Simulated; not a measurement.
**PtS under changes of volume**

One of the cells (18.672 Å³/atom); the others are scaled copies at fixed shape and fractional positions:

```xyz
4
Lattice="3.4945 0.0000 0.0000 0.0000 3.4945 0.0000 0.0000 0.0000 6.1163" Properties=species:S:1:pos:R:3 pbc="T T T"
Pt    0.0000    1.7472    0.0000
Pt    1.7472    0.0000    3.0581
S     0.0000    0.0000    1.5291
S     0.0000    0.0000    4.5872
```

The cell comes from a database or a generator and needn't be the stable form of this composition.

| Item | Value |
| --- | --- |
| Program | unnamed code |
| Functional | r2SCAN |
| Potentials or basis | built-in PAW |
| Cutoff | 500 eV (not typed: the program's choice for these potentials) |
| k mesh | 8 × 8 × 5 |
| Occupations | fermi-dirac, width 0.05 eV |
| Spin | no spin polarisation |

```csv
volume (Å³/atom),energy over the lowest point (meV/atom),pressure (GPa),gap on the mesh (eV)
17.552,35.75,11.0,1.09
17.925,?,?,?
18.298,3.53,3.2,0.88
18.672,0.00,-0.1,0.78
19.045,3.60,-3.0,0.69
19.419,13.52,-5.5,0.61
19.792,29.04,-7.8,0.53
```

**Question.** What does the run at 17.925 Å³/atom give?

**Answer.** Energy over the lowest point 15.11 meV/atom; pressure 6.8 GPa; gap on the mesh 0.98 eV.

Worked out: A Birch-Murnaghan fit of order 3 (a polynomial in V^(-2/3)) to the other rows has its minimum at 18.66 Å³/atom with B0 = V·E''(V) = 153 GPa and B' = 5.0 at fixed shape and positions, which overstates the stiffness. It gives 15.11 meV/atom at 17.925 Å³/atom, against the run's 15.11, and -dE/dV = 6.8 GPa, against 6.8. A straight line through the other rows of the gap, of slope -4.66 eV per unit of ln V (its deformation potential), gives 0.98 eV, against the run's 0.98.

Energies are extrapolated to zero smearing.

Caveats: odd divisions of the mesh miss points on the zone boundary, where band edges often lie, so the gap on the mesh can be too wide; spin-orbit coupling is left out, which moves the levels of the heavy elements; the PAW data sets come from PBE, with cores solved anew for the run's functional, which leaves a small shift of forces and pressure.

A mesh can miss the band edges.

Cost: 7 timed runs behind this (r2SCAN single point; inputs of 4 atoms) needed 8.5 to 15 s of wall time each (median 10 s), on one thread of Intel Xeon at 2.3 GHz. Launch command: `dft run input.yaml --threads 1 --pin off --max-ram 3584MiB --backend cpu --events-out ev --progress --plain --runs-dir out`. The hosts were shared with other jobs. The program was a development build.
